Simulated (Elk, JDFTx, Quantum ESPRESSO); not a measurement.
## BAs: energy against volume and a worked fit

The structure is cubic, space group F-43m (No. 216). Conventional cell: a = 4.777 Å, b = 4.777 Å, c = 4.777 Å, α = 90.00°, β = 90.00°, γ = 90.00°. Around As (site symmetry -43m) lie 4 B at 2.07 Å. B (site symmetry -43m) is surrounded by 4 As at 2.07 Å.

The cell was scaled at fixed shape and fractions and run with Quantum ESPRESSO, PseudoDojo 0.4.1 SR LDA standard, cutoff 1088 eV; LDA, k mesh 10 × 10 × 10 on the cell of 2 atoms, fermi-dirac occupations of 0.05 eV, no spin polarisation, no spin-orbit coupling. Energies are those that the program minimises, any entropy of the smearing included.

```tsv
V (Å³/atom)	energy over the lowest row (meV/atom)
12.8087	6.58
13.0812	0.55
13.3537	0.00
13.6262	?
13.8988	13.20
14.1713	26.03
14.4438	42.46
```

Question: Fit the third-order Birch-Murnaghan form, give V0, B0 and B′, and predict the energy left open.

Answer: With y = (V0/V)^(2/3), E = E0 + (9 V0 B0/16) [(y - 1)³ B′ + (y - 1)² (6 - 4y)]. Least squares through the rows shown give V0 = 13.2454 Å³/atom, E0 = -0.40 meV, B0 = 146.8 GPa (1 eV/Å³ = 160.218 GPa) and B′ = 4.09, with a largest miss of 0.01 meV. At V = 13.6262 the form with these constants gives 4.38 meV; the run gave 4.39 meV an atom. Other set-ups at this level, from all their volumes (Å³/atom, GPa): Elk, all-electron APW+lo, large basis: V0 13.250, B0 147.1; JDFTx, PseudoDojo-SR-LDA-0.4.1-standard: V0 13.245, B0 146.8. Measured volume: 13.62 Å³/atom at 300 K (arxiv:1906.04101), so the fit lies -2.8 % from it. Measured modulus: 148 GPa (arxiv:1911.11281, doi:10.1063/1.5116025), so the fit lies -0.8 % from it. The runs are for a static lattice.

Wall time of the runs with 2 atoms in the input, where recorded: LDA equation of state in Quantum ESPRESSO, 2.9 min on one thread of Arm Neoverse V1. The hosts were shared with other jobs. The version of Quantum ESPRESSO was 7.5.
